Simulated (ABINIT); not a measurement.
Crystal: AlP.

```
P Al
1.0
     0.00000    2.72550    2.72550
     2.72550    0.00000    2.72550
     2.72550    2.72550    0.00000
P Al
1 1
Direct
  0.75000 0.75000 0.75000
  0.00000 0.00000 0.00000
```

Base run:

| Quantity | Value |
| --- | --- |
| Program | ABINIT 10.8.3 (patched build) |
| Functional | PBE |
| Potentials or basis | SPMS NC PBE v1.0 |
| Cutoff | 381 eV |
| k mesh | 6 × 6 × 6 |
| Occupations | fixed |
| Spin | no spin polarisation |

Its results: band gap on the k mesh 1.57 eV, indirect (least direct gap 3.33 eV); pressure 2.5 GPa.

The run is repeated on the same cell with these changes: functional from PBE to PBE0. What comes out?

Band gap on the k mesh 2.94 eV, indirect (least direct gap 4.96 eV); pressure 1.0 GPa.

PBE0 gives the wider gap, since exact exchange removes part of the self-interaction.

Caveats: the potentials were made for another functional, which shifts forces and pressure (some runs).

A k mesh can miss the band edges.

Wall times with 2 atoms in the input: PBE single point, 0.96 s; PBE0 single point, 4.5 min. They ran on 8 MPI ranks of Arm Neoverse V2. Launch command: `mpirun --bind-to none -np 8 abinit run.abi > log 2>&1`. Each time covers all that its run computed. The hosts were shared, so the times are rough.
